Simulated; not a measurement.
A crystal relaxed with r2SCAN in a PAW code has space group Pm-3m (No. 221) and a = 3.992 Å.

```
atom  site       x       y       z
   K    1a  0.0000  0.0000  0.0000
  Mg    1b  0.5000  0.5000  0.5000
  Xx    3c  0.0000  0.5000  0.5000
```

r2SCAN gives an indirect gap of 3.20 eV, from X to R; the least direct gap is 5.30 eV at R. The HSE06 gap is indirect, 3.56 eV (X to R), below the direct gap of 5.86 eV at R. Meshes: r2SCAN 6×6×6, HSE06 4×4×4. r2SCAN's ε∞ is 3.3 in all directions.

Question: Which element is Xx?
A. H
B. Cs
C. Br
D. I

Answer: A. Xx is H: a 5-atom cell of KMgH3 started from a crystallographic database with hydrogen sites as listed. K is surrounded by 12 H at 2.82 Å; Mg is surrounded by 6 H at 2.00 Å; H is surrounded by 2 Mg at 2.00 Å and 4 K at 2.82 Å.

No spin polarisation and no zero-point or thermal motion.

The meshes of the hybrids are coarse, so their gaps aren't converged to the digits shown.

For a response run the program warns that the ground state's bands aren't all converged, so ε∞ carries an extra error.

Timing: 8 timed runs behind this (inputs of 5 atoms) needed 0.75 to 15 s of wall time each (median 2.9 s), on 2 threads of AMD EPYC 7R13 (Zen 3), plus one NVIDIA H100 GPU for 3 of the runs. The hosts were shared, so the times are rough. The program was a development build.
